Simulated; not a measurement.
# TiGa: stationary points along a deformation path

Method: DFT PBE, scalar-relativistic, plane waves, PAW. The runs took a 420 eV cutoff, a Γ-centred 24×24×16 mesh and Gaussian smearing (0.15 eV). No spin polarisation. Energies are free energies at this smearing, counted from the undisturbed cell; pressure is positive in compression.

The undisturbed cell (relaxed at this level; with this scan's settings it stands at 0.1 GPa; it needn't be the usual structure):

```
Ti Ga
1.0
     2.81732    0.00000    0.00000
     0.00000    2.81732    0.00000
     0.00000    0.00000    3.96872
Ti Ga
1 1
Direct
  0.50000 0.50000 0.50000
  0.00000 0.00000 0.00000
```

At fixed volume and fractional coordinates, lengths along (0.000, 0.000, 1.000) are scaled against those across it; ρ is that ratio over its starting value. V = 15.750 Å³/atom. Δσ is the stress along the axis less the mean stress across it (compression positive).

```csv
ρ,ΔE (meV/atom),Δσ (GPa),space group
0.850,62.6,10.34,P4/mmm
0.920,18.8,6.22,P4/mmm
1.000,0.0,0.04,P4/mmm
1.100,29.4,-9.23,P4/mmm
1.200,106.4,-18.68,P4/mmm
```

Task: How does the stress give the slope of the energy, and where is the energy stationary?

Result: Along the path d ln(length) is 2/3 d ln ρ on the axis and −1/3 d ln ρ across it, so dE/d ln ρ = −(2/3) V Δσ: the energy falls with ρ where Δσ is positive. Δσ vanishes or changes sign between ρ = 1.000 and 1.100, a minimum (near 1.00 by linear interpolation). Pairs of stationary points between two samples would go unseen, and could change a minimum read from distant neighbours into a maximum.

Task: Integrate that slope from ρ = 1 to 0.850 by the trapezoid rule.

Result: With V/N in Å³ and 1 eV/Å³ = 160.2 GPa the slopes at ρ = 1.000, 0.920, 0.850 are -3, -407, -678 meV/atom per unit of ln ρ. The steps add 17.1 + 42.9 = 60.0 meV/atom, against 62.6 from the energies; the trapezoid rule misses the curvature of the slope within each step.

In a metal these slopes depend on the k mesh and the smearing.

Time and hardware: 5 of the runs behind this (PBE single point; inputs of 2 atoms) needed 15 to 16 s of wall time each (median 15 s), on one thread (processor not recorded). The program was a development build.
